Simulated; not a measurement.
WN2: strain energy, fitted

WN2, R-3m, a = 2.983 Å, c = 13.801 Å. The structure is a COD entry; whether it is the stable form wasn't checked. The program: PBEsol+D3(BJ), PAW, 420 eV, Γ-centred 12×12×4 mesh on 9 atoms, Gaussian smearing 0.10 eV; no spin polarisation. Series: biaxial strain in the a-b plane, c and atoms relaxed; x is the strain in per cent. y is the free energy over the unstrained cell, V0 = 11.816 Å³/atom.

```
x (%) y (meV/atom)
 -6.0             ?
 -4.0         76.51
 -2.0         18.22
  0.0          0.00
  2.0         16.37
  4.0         62.19
  6.0        132.15
```

Q: Fit y = c2 x² + c3 x³ to the other rows, turn c2 into a modulus, and predict the missing energy.

A: Least squares on the rows shown. y = 4.3361 x² − 0.11103 x³. In eV per unit strain² c2 is 43.36; M is the biaxial modulus (E = M V0 ε²): 43.36 × 160.2 / (11.816) = 588 GPa. At x = -6.0 the fit asked for gives 180.08 meV/atom. The run gave 180.58 meV/atom, so the fit is 0.50 meV/atom too low, 0.28 % of the span of the series, against an rms of 0.06 meV/atom on the fitted rows. The row lies outside the fitted range. With a term in x⁴ added, a fit to the same known rows predicts 180.54 meV/atom, so most of the miss is curvature that the known rows already hold.

Spin–orbit coupling is left out, which can shift energies with elements as heavy as these.

Cost: 7 runs of about 16 core-minutes in all, on Arm Neoverse V1 (shared hosts).